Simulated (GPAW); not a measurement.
# Ta2O5 (Pmmm) in GPAW: notebook, part 2 of 2

GPAW 26.7.0. The steps go on from the part before.

**3. Dielectric tensor, LDA**

This run uses another cell than the first one, of 12.22 Å³/atom, 1.021 times its volume.

File run.py:

```python
import numpy as np
from ase import Atoms
from ase.dft.bandgap import bandgap
from ase.io import write
from gpaw import GPAW, PW
from gpaw.response.df import DielectricFunction

atoms = Atoms(['Ta', 'Ta', 'O', 'O', 'O', 'O', 'O'],
              cell=[[3.6273047189, 0.0, 0.0],
                    [0.0, 3.8443313815, 0.0],
                    [0.0, 0.0, 6.1329761864]],
              scaled_positions=[[0.0, 0.0, 0.0],
                                [0.5, 0.0, 0.5],
                                [0.0, 0.5, 0.0],
                                [0.5, 0.0, 0.0],
                                [0.5, 0.5, 0.5],
                                [0.0, 0.0, 0.681],
                                [0.0, 0.0, 0.319]],
              pbc=True)

calc = GPAW(mode=PW(550),
            xc='LDA',
            kpts={'size': (5, 5, 3), 'gamma': True},
            occupations={'name': 'fermi-dirac', 'width': 0.001},
            nbands=49,
            convergence={'density': 1e-06},
            maxiter=150,
            txt='gpaw.txt')
atoms.calc = calc
energy = atoms.get_potential_energy()
calc.write('gs.gpw')
write('result.traj', atoms)
print(f'Energy: {energy:.6f} eV')
print('Fermi level:', round(calc.get_fermi_level(), 4), 'eV')
print(f'Gap: {bandgap(calc)[0]:.4f} eV, direct: {bandgap(calc, direct=True)[0]:.4f} eV')

for size in [(5, 5, 3)]:
    name = 'x'.join(str(n) for n in size)
    dense = calc.fixed_density(kpts={'size': size, 'gamma': True},
                               nbands=90, convergence={'bands': 84, 'eigenstates': 1e-7},
                               update_fermi_level=True, txt=f'dense-{name}.txt')
    dense.write(f'{name}.gpw', mode='all')
    df = DielectricFunction(f'{name}.gpw', frequencies=np.array([0.0]), hilbert=False, eta=0.001,
                            ecut=80, nbands=84, intraband=False, txt=f'df-{name}.txt')
    for xc in ['RPA']:
        for direction in ['x', 'y', 'z', [0, 1, 1], [1, 0, 1], [1, 1, 0]]:
            e0, e = df.get_macroscopic_dielectric_constant(xc=xc, direction=direction)
            print(f'{name} {xc} {direction}: {e0:.4f} without, {e:.4f} with local fields')
```

Potentials or basis: the program's PAW data sets (release 1.2.1) made for this functional, pw.

Started as:

```sh
> OMP_NUM_THREADS=1 python run.py
```

gpaw.txt:

```text
__  _  _
 | _ |_)|_||  |
 |__||  | ||/\| - 26.7.0

Input parameters:
  mode=PW(ecut=550.0),
  convergence={'density': 1e-06},
  kpts=MonkhorstPack(size=(5, 5, 3), gamma=True),
  maxiter=150,
  nbands=49,
  occupations=Occupations(name='fermi-dirac', width=0.001),
  xc=XC(name='LDA')

Diagonalizing LCAO Hamiltonian
Converting LCAO to pw mode
   .--------.
  /|        |
 * |        |
 | |        |
 | |        |
 O |   O    |
 | |  Ta    |
 O |        |
 | .--------.
 |O        /
 Ta---O---*

Atoms  # Å, Bohr magnetons
|   | symbol |        x |        y |        z |    initial magnetic moments |
|---|--------|----------|----------|----------|-----------------------------|
| 0 |     Ta | 0.000000 | 0.000000 | 0.000000 | ( 0.0000,  0.0000,  0.0000) |
| 1 |     Ta | 1.813652 | 0.000000 | 3.066488 | ( 0.0000,  0.0000,  0.0000) |
| 2 |      O | 0.000000 | 1.922166 | 0.000000 | ( 0.0000,  0.0000,  0.0000) |
| 3 |      O | 1.813652 | 0.000000 | 0.000000 | ( 0.0000,  0.0000,  0.0000) |
| 4 |      O | 1.813652 | 1.922166 | 3.066488 | ( 0.0000,  0.0000,  0.0000) |
| 5 |      O | 0.000000 | 0.000000 | 4.176557 | ( 0.0000,  0.0000,  0.0000) |
| 6 |      O | 0.000000 | 0.000000 | 1.956419 | ( 0.0000,  0.0000,  0.0000) |

Unit cell  # Å
| periodic |        x |        y |        z |  lengths |    angles |
|----------|----------|----------|----------|----------|-----------|
|      yes | 3.627305 | 0.000000 | 0.000000 | 3.627305 | 90.000000 |
|      yes | 0.000000 | 3.844331 | 0.000000 | 3.844331 | 90.000000 |
|      yes | 0.000000 | 0.000000 | 6.132976 | 6.132976 | 90.000000 |

Number of symmetries: 8
Symmetry operations  # r_c * U_cc + t_c -> r_c
|   | kind |            matrix            |
|---|------|------------------------------|
| 0 |  E   |  1, 0, 0,  0, 1, 0,  0, 0, 1 |
| 1 |  σ   |  1, 0, 0,  0, 1, 0,  0, 0,-1 |
| 2 |  σ   |  1, 0, 0,  0,-1, 0,  0, 0, 1 |
| 3 |  C2  |  1, 0, 0,  0,-1, 0,  0, 0,-1 |
| 4 |  σ   | -1, 0, 0,  0, 1, 0,  0, 0, 1 |
| 5 |  C2  | -1, 0, 0,  0, 1, 0,  0, 0,-1 |
| 6 |  C2  | -1, 0, 0,  0,-1, 0,  0, 0, 1 |
| 7 |  i   | -1, 0, 0,  0,-1, 0,  0, 0,-1 |

BZ-sampling:
  Number of BZ points: 75
  Number of IBZ points: 18

  Monkhorst-Pack size: [5, 5, 3]
  Monkhorst-Pack shift: [0, 0, 0]

K-points  # in reciprocal-cell coordinates
|     |                                coordinates |     weight |
|-----|--------------------------------------------|------------|
|   0 | (  0.00000000,   0.00000000,   0.00000000) | 0.01333333 |
|   1 | (  0.00000000,   0.00000000,   0.33333333) | 0.02666667 |
|   2 | (  0.00000000,   0.20000000,   0.00000000) | 0.02666667 |
|   3 | (  0.00000000,   0.20000000,   0.33333333) | 0.05333333 |
|   4 | (  0.00000000,   0.40000000,   0.00000000) | 0.02666667 |
|   5 | (  0.00000000,   0.40000000,   0.33333333) | 0.05333333 |
|   6 | (  0.20000000,   0.00000000,   0.00000000) | 0.02666667 |
|   7 | (  0.20000000,   0.00000000,   0.33333333) | 0.05333333 |
|   8 | (  0.20000000,   0.20000000,   0.00000000) | 0.05333333 |
|   9 | (  0.20000000,   0.20000000,   0.33333333) | 0.10666667 |
| ... |                                            |            |
|  17 | (  0.40000000,   0.40000000,   0.33333333) | 0.10666667 |

Plane wave coefficients: 2529
Cutoff: 550.0 eV

Spin-components: 1 (collinear spins)
Bands:           49
Projectors:      37
Spin-degeneracy: 2
Datatype:        complex128

Parallelization:
  kpt:    1
  domain: 1
  band:   1

Density:
  Valence electrons: 56.0
  Components: 1
  Grid points: [20 21 35]
  Charge: 0.0  # |e|

Potential:
  Grid points: [20 21 35]

species:
  Ta:
    name:    Tantalum
    Z:       73.0
    valence: 13
    core:    60
    charge:  0.0  # [|e|]
    compensation charges:
      type: gauss
      rc: 0.42  # [Å]
      lmax: 2
    cutoffs:
      filter: 2.36  # [Å]
      core: 3.45  # [Å]
    projectors
    | kind |    occ | energy [eV] | rcut [Å] |
    |------|--------|-------------|----------|
    |   5s |  2.000 |     -72.979 |    1.365 |
    |   6s |  2.000 |      -5.599 |    1.365 |
    |   5p |  6.000 |     -39.590 |    1.349 |
    |   6p |  0.000 |      -1.483 |    1.349 |
    |   5d |  3.000 |      -3.794 |    1.307 |
    |    d |        |      23.417 |    1.307 |

    Using partial waves for Ta as LCAO basis

  O:
    name:    Oxygen
    Z:       8.0
    valence: 6
    core:    2
    charge:  0.0  # [|e|]
    compensation charges:
      type: gauss
      rc: 0.21  # [Å]
      lmax: 2
    cutoffs:
      filter: 1.17  # [Å]
      core: 0.83  # [Å]
    projectors
    | kind |    occ | energy [eV] | rcut [Å] |
    |------|--------|-------------|----------|
    |   2s |  2.000 |     -23.752 |    0.688 |
    |   2p |  4.000 |      -9.195 |    0.598 |
    |    s |        |       3.459 |    0.688 |
    |    p |        |      18.016 |    0.598 |
    |    d |        |       0.000 |    0.619 |

    Using partial waves for O as LCAO basis

Reference energy: -857984.179505  # eV

eigensolver:
  PPCG
  Converge bands: occupied
  niter=2

density mixing:
  MSR1-Mixer
  Pratt-step length: 0.05
  Maximum mixing coefficient: 0.75
  Old densities: 10
  SVD Regularization: 0.005
  Good broyden scale: 1.0
  Trust region scale: 1.0
  Backstep threshold: 4.0
  History deletion threshold: 6.0
  Fourier metric: weight=20.0, sigma=0.015

occupation numbers:
  Fermi-Dirac:
    width: 0.0010  # eV

poisson solver:
  ecut: 4400.0  # eV

xc functional:
  name: None

convergence criteria:
- Maximum integral of absolute [dens]ity change: 1e-06 electrons / valence electron
- Maximum [total energy] change in last 3 cyles: 0.0005 eV / valence electron
- Maximum integral of absolute [eigenst]ate change: 4e-08 eV^2 / valence electron
maximum number of iterations: 150

SCF iterations
|iter     | |      energy | eigst |  dens |
|---------|-|-------------|-------|-------|
|iter:   1| |  -80.000092 | +0.17 |       |
|iter:   2| |  -76.861055 | -1.66 | -0.77 |
|iter:   3| |  -68.797183 | -0.78 | -0.83 |
|iter:   4| |  -68.654785 | -2.08 | -1.47 |
|iter:   5| |  -68.567587 | -2.62 | -1.68 |
|iter:   6| |  -68.555029 | -3.22 | -2.04 |
|iter:   7| |  -68.550939c| -4.37 | -2.58 |
|iter:   8| |  -68.550456c| -4.82 | -2.94 |
|iter:   9| |  -68.550410c| -5.91 | -3.31 |
|iter:  10| |  -68.550410c| -6.96 | -4.02 |
|iter:  11| |  -68.550410c| -7.87c| -4.35 |
|iter:  12| |  -68.550409c| -7.57c| -4.81 |
|iter:  13| |  -68.550409c| -8.31c| -5.38 |
|iter:  14| |  -68.550409c| -9.22c| -5.85 |
|iter:  15| |  -68.550409c| -9.86c| -6.50c|

Converged in 15 steps
Energy contributions relative to reference atoms: (reference = -857984.179505)

Energy contributions:
  Kinetic:          75.970514
  Coulomb:         -82.760903
  Zero:              0.269174
  External:          0.000000
  Xc:              -62.029195
  Entropy:          -0.000000
  Spinorbit:         0.000000
  ----------------------------
  Free energy:     -68.550409
  Extrapolated:    -68.550409

dipole moment: (-43.621083, -60.198158, -56.557678)  # |e|*Ang

Fermi level: 5.919
Eigenvalues  # (at kpt = [0.000, 0.000, 0.000])
| band index |      eig [eV] | occ [0-2] |
|------------|---------------|-----------|
|          0 |       -63.930 |     2.000 |
|        ... |               |           |
|         20 |         3.021 |     2.000 |
|         21 |         3.404 |     2.000 |
|         22 |         3.574 |     2.000 |
|         23 |         4.031 |     2.000 |
|         24 |         4.259 |     2.000 |
|         25 |         4.924 |     2.000 |
[... 8 lines left out ...]
|         34 |        11.201 |     0.000 |
|         35 |        12.011 |     0.000 |
|        ... |               |           |
|         48 |        22.962 |     0.000 |

Gap: 0.418 eV
Transition (v -> c):
  (s=0, k=17, n=27, [0.40, 0.40, 0.33]) -> (s=0, k=12, n=28, [0.40, 0.00, 0.00])
Direct/indirect transitions are different
Direct gap: 0.588 eV
Transition at: (s=0, k=16, n=27, [0.40, 0.40, 0.00])
# Writing to gs.gpw (mode='')
```

What came out:

* Free energy: -68.5504 eV
* Band gap on the k mesh: 0.42 eV, indirect (least direct gap 0.59 eV)
* Electronic dielectric tensor (diagonal): 6.35, 7.89, 5.46

Electronic dielectric tensor:
```
6.35 0.00 0.00
0.00 7.89 0.00
0.00 0.00 5.46
```

Caveat: the gap is small at this level, which inflates the dielectric constant; the long-wavelength limit can be off by several per cent where d states take part; spin-orbit coupling is left out, which moves the levels of the heavy elements; an odd mesh through Γ misses points on the zone boundary, where band edges often lie.

**4. Dielectric tensor, LDA**

This run uses another cell than the first one, of 12.47 Å³/atom, 1.043 times its volume.

run.py: that of step 3 with these lines changed.

```diff
@@ -8,5 +8,5 @@
 atoms = Atoms(['Ta', 'Ta', 'O', 'O', 'O', 'O', 'O'],
-              cell=[[3.6273047189, 0.0, 0.0],
-                    [0.0, 3.8443313815, 0.0],
-                    [0.0, 0.0, 6.1329761864]],
+              cell=[[3.6523214041, 0.0, 0.0],
+                    [0.0, 3.8708448495, 0.0],
+                    [0.0, 0.0, 6.1752739106]],
               scaled_positions=[[0.0, 0.0, 0.0],
```

Potentials or basis: the program's PAW data sets (release 1.2.1) made for this functional, pw.

Started as:

```sh
> OMP_NUM_THREADS=1 python run.py
```

gpaw.txt:

```text
__  _  _
 | _ |_)|_||  |
 |__||  | ||/\| - 26.7.0

Input parameters:
  mode=PW(ecut=550.0),
  convergence={'density': 1e-06},
  kpts=MonkhorstPack(size=(5, 5, 3), gamma=True),
  maxiter=150,
  nbands=49,
  occupations=Occupations(name='fermi-dirac', width=0.001),
  xc=XC(name='LDA')

Diagonalizing LCAO Hamiltonian
Converting LCAO to pw mode
   .--------.
  /|        |
 * |        |
 | |        |
 | |        |
 O |   O    |
 | |  Ta    |
 O |        |
 | .--------.
 |O        /
 Ta---O---*

Atoms  # Å, Bohr magnetons
|   | symbol |        x |        y |        z |    initial magnetic moments |
|---|--------|----------|----------|----------|-----------------------------|
| 0 |     Ta | 0.000000 | 0.000000 | 0.000000 | ( 0.0000,  0.0000,  0.0000) |
| 1 |     Ta | 1.826161 | 0.000000 | 3.087637 | ( 0.0000,  0.0000,  0.0000) |
| 2 |      O | 0.000000 | 1.935422 | 0.000000 | ( 0.0000,  0.0000,  0.0000) |
| 3 |      O | 1.826161 | 0.000000 | 0.000000 | ( 0.0000,  0.0000,  0.0000) |
| 4 |      O | 1.826161 | 1.935422 | 3.087637 | ( 0.0000,  0.0000,  0.0000) |
| 5 |      O | 0.000000 | 0.000000 | 4.205362 | ( 0.0000,  0.0000,  0.0000) |
| 6 |      O | 0.000000 | 0.000000 | 1.969912 | ( 0.0000,  0.0000,  0.0000) |

Unit cell  # Å
| periodic |        x |        y |        z |  lengths |    angles |
|----------|----------|----------|----------|----------|-----------|
|      yes | 3.652321 | 0.000000 | 0.000000 | 3.652321 | 90.000000 |
[... 136 lines left out ...]
  ecut: 4400.0  # eV

xc functional:
  name: None

convergence criteria:
- Maximum integral of absolute [dens]ity change: 1e-06 electrons / valence electron
- Maximum [total energy] change in last 3 cyles: 0.0005 eV / valence electron
- Maximum integral of absolute [eigenst]ate change: 4e-08 eV^2 / valence electron
maximum number of iterations: 150

SCF iterations
|iter     | |      energy | eigst |  dens |
|---------|-|-------------|-------|-------|
|iter:   1| |  -80.065593 | +0.16 |       |
|iter:   2| |  -76.892235 | -1.66 | -0.77 |
|iter:   3| |  -68.870325 | -0.76 | -0.83 |
|iter:   4| |  -68.882944 | -1.79 | -1.43 |
|iter:   5| |  -68.630820 | -2.43 | -1.59 |
|iter:   6| |  -68.613091 | -2.92 | -1.86 |
|iter:   7| |  -68.599631 | -3.81 | -2.31 |
|iter:   8| |  -68.596874c| -4.19 | -2.68 |
|iter:   9| |  -68.596868c| -5.56 | -3.24 |
|iter:  10| |  -68.596847c| -6.15 | -3.56 |
|iter:  11| |  -68.596846c| -7.27 | -4.02 |
|iter:  12| |  -68.596846c| -8.08c| -4.57 |
|iter:  13| |  -68.596846c| -7.96c| -4.92 |
|iter:  14| |  -68.596846c| -8.72c| -5.39 |
|iter:  15| |  -68.596846c| -9.39c| -5.94 |
|iter:  16| |  -68.596846c|-10.27c| -6.72c|

Converged in 16 steps
Energy contributions relative to reference atoms: (reference = -857984.179505)

Energy contributions:
  Kinetic:          62.669083
  Coulomb:         -71.533476
  Zero:              0.275306
  External:          0.000000
  Xc:              -60.007759
  Entropy:          -0.000000
  Spinorbit:         0.000000
  ----------------------------
  Free energy:     -68.596846
  Extrapolated:    -68.596846

dipole moment: (-43.935599, -60.630422, -56.966185)  # |e|*Ang

Fermi level: 5.691
Eigenvalues  # (at kpt = [0.000, 0.000, 0.000])
| band index |      eig [eV] | occ [0-2] |
|------------|---------------|-----------|
|          0 |       -64.250 |     2.000 |
|        ... |               |           |
|         20 |         2.789 |     2.000 |
|         21 |         3.198 |     2.000 |
|         22 |         3.361 |     2.000 |
|         23 |         3.737 |     2.000 |
|         24 |         4.035 |     2.000 |
|         25 |         4.695 |     2.000 |
[... 8 lines left out ...]
|         34 |        10.782 |     0.000 |
|         35 |        11.588 |     0.000 |
|        ... |               |           |
|         48 |        22.571 |     0.000 |

Gap: 0.384 eV
Transition (v -> c):
  (s=0, k=17, n=27, [0.40, 0.40, 0.33]) -> (s=0, k=12, n=28, [0.40, 0.00, 0.00])
Direct/indirect transitions are different
Direct gap: 0.538 eV
Transition at: (s=0, k=16, n=27, [0.40, 0.40, 0.00])
# Writing to gs.gpw (mode='')
```

df-5x5x3.txt:

```text
FrequencyGridDescriptor(from 0.000 to 0.000 eV, 1 points)
FrequencyGridDescriptor(from 0.000 to 0.000 eV, 1 points)

Calculating chi0 body with:
    Ground state adapter containing:
    Number of spins: 1
    Number of kpoints: 75
    Number of irreducible kpoints: 18
    Number of completely occupied states: 28
    Number of partially occupied states: 28

    Linear response parametrization:
    q_c: [0.0, 0.0, 0.0]
    Number of frequency points: 1
    Planewave cutoff: 80.0
    Number of bands: 84
    Number of planewaves: 137
    Broadening (eta): 0.001

Integrating chi0 body.

Symmetries of q_c:
    Direct symmetries (Uq -> q): 8
    Indirect symmetries (TUq -> q): 0
In total 8 allowed symmetries.

Integral kind: response function

Calculating chi0 optical extensions with:
    Ground state adapter containing:
    Number of spins: 1
    Number of kpoints: 75
    Number of irreducible kpoints: 18
    Number of completely occupied states: 28
    Number of partially occupied states: 28

    Linear response parametrization:
    Number of frequency points: 1
    Planewave cutoff: 80.0
    Number of bands: 84
    Number of planewaves: 137
    Broadening (eta): 0.001
Integrating chi0 head and wings.

Symmetries of q_c:
    Direct symmetries (Uq -> q): 8
    Indirect symmetries (TUq -> q): 0
In total 8 allowed symmetries.

Integral kind: response function wings

Finished calculating chi0
```

Results:

| Item | Value |
| --- | --- |
| Free energy | -68.5968 eV |
| Band gap on the k mesh | 0.38 eV, indirect (least direct gap 0.54 eV) |
| Electronic dielectric tensor (diagonal) | 6.50, 8.07, 5.50 |

Electronic dielectric tensor:
```
6.50 0.00 0.00
0.00 8.07 0.00
0.00 0.00 5.50
```

Caveat: the gap is small at this level, which inflates the dielectric constant; the long-wavelength limit can be off by several per cent where d states take part; spin-orbit coupling is left out, which moves the levels of the heavy elements; an odd mesh through Γ misses points on the zone boundary, where band edges often lie.

**5. The runs side by side**

```csv
cell,gap on the mesh (eV)
"Pmmm, 11.96 Å³/atom",0.45
"Pmmm, 12.22 Å³/atom",0.42
"Pmmm, 12.47 Å³/atom",0.38
```

Alike in all rows: task dielectric tensor; level LDA; potentials or basis the program's PAW data sets (release 1.2.1) made for this functional, pw; no spin polarisation; k mesh 5 × 5 × 3; cutoff (eV) 550; smearing fermi-dirac 0.001 eV.

On the cell as given the gap runs from 0.38 eV (LDA) to 0.45 eV (LDA).

Caveats: the gap is small at this level, which inflates the dielectric constant; the long-wavelength limit can be off by several per cent where d states take part; spin-orbit coupling is left out, which moves the levels of the heavy elements; an odd mesh through Γ misses points on the zone boundary, where band edges often lie.

Total energies depend on the potentials used, so only differences within one code and one set of settings carry meaning.
